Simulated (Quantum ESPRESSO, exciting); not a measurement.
Given: the input of a run of Quantum ESPRESSO 7.5 on SiTe2. The cell comes from a database or a generator and needn't be the stable form of this composition.

The input pw.in:

```
&CONTROL
  calculation = 'scf'
  prefix = 'pwscf'
  outdir = './tmp'
  pseudo_dir = './pseudo'
  tprnfor = .true.
  tstress = .true.
  disk_io = 'low'
/
&SYSTEM
  ibrav = 0
  celldm(1) = 8
  nat = 3
  ntyp = 2
  ecutwfc = 45
  ecutrho = 360
  nbnd = 14
  occupations = 'smearing'
  smearing = 'fd'
  degauss = 0.00367493
/
&ELECTRONS
  conv_thr = 6d-10
  electron_maxstep = 120
  mixing_beta = 0.5
/
ATOMIC_SPECIES
Te   127.6000 te_pbesol_v1.uspp.F.UPF
Si    28.0850 si_pbesol_v1.uspp.F.UPF
CELL_PARAMETERS alat
  0.8977310185502   0.0000000000000   0.0000000000000
 -0.4488655092633   0.7774578678198   0.0000000000000
  0.0000000000000   0.0000000000000   1.6721918135704
ATOMIC_POSITIONS crystal
Te     0.6666666667    0.3333333333    0.2265916000
Te     0.3333333333    0.6666666667    0.7734084000
Si     0.0000000000    0.0000000000    0.0000000000
K_POINTS automatic
8 8 4 0 0 0
```

The input pp_density.in:

```
&INPUTPP
  prefix = 'pwscf'
  outdir = './tmp'
  filplot = 'density.dat'
  plot_num = 0
/
&PLOT
  nfile = 1
  filepp(1) = 'density.dat'
  iflag = 3
  output_format = 6
  fileout = 'density.cube'
/
```

File pp_potential.in:

```
&INPUTPP
  prefix = 'pwscf'
  outdir = './tmp'
  filplot = 'potential.dat'
  plot_num = 11
/
&PLOT
  nfile = 1
  filepp(1) = 'potential.dat'
  iflag = 3
  output_format = 6
  fileout = 'potential.cube'
/
```

Potentials or basis: GBRV 1.5 PBEsol.

Launch:

```console
$ OMP_NUM_THREADS=1 mpirun -n 2 pw.x -nk 2 -in pw.in > pw.out
$ OMP_NUM_THREADS=1 mpirun -n 1 pp.x -in pp_density.in > pp_density.out
$ OMP_NUM_THREADS=1 mpirun -n 1 pp.x -in pp_potential.in > pp_potential.out
```

**Question.** Set up the same calculation for exciting sodium. Potentials or basis there: all-electron LAPW+lo, shipped species files, valence relativity iora*.

**Answer.** As run (cutoffs and basis follow the program's own potentials, and thresholds, step limits or extra output files can differ):

Contents of input.xml:

```xml
<input>
  <title>SiTe2</title>
  <structure speciespath="./" tshift="false">
    <crystal scale="1">
      <basevect>7.181848148402 0.000000000000 0.000000000000</basevect>
      <basevect>-3.590924074106 6.219662942559 0.000000000000</basevect>
      <basevect>0.000000000000 0.000000000000 13.377534508563</basevect>
    </crystal>
    <species speciesfile="Te.xml" rmt="2.3">
      <atom coord="0.666666666700 0.333333333300 0.226591600000"/>
      <atom coord="0.333333333300 0.666666666700 0.773408400000"/>
    </species>
    <species speciesfile="Si.xml" rmt="2">
      <atom coord="0.000000000000 0.000000000000 0.000000000000"/>
    </species>
  </structure>
  <groundstate do="fromscratch" ngridk="8 8 4" rgkmax="7.8" gmaxvr="14" lmaxapw="10" lmaxmat="10" lmaxvr="8" xctype="GGA_PBE_SOL" stype="Fermi Dirac" swidth="0.00183747" nempty="12" ValenceRelativity="iora*" epsengy="1e-05" epspot="1e-05" maxscl="60" tforce="true" outputlevel="normal"/>
</input>
```

Potentials or basis: all-electron LAPW+lo, shipped species files, valence relativity iora*.

The run is started by

```sh
$ OMP_NUM_THREADS=1 exciting_smp
```

Both were run:

|  | Quantum ESPRESSO | exciting |
| --- | --- | --- |
| Largest force | 0.109 eV/Å | 0.124 eV/Å |

Wall-clock times with 3 atoms in the input: PBEsol single point in Quantum ESPRESSO, 18 s on 2 MPI ranks of Arm Neoverse V2. The hosts were shared with other jobs.
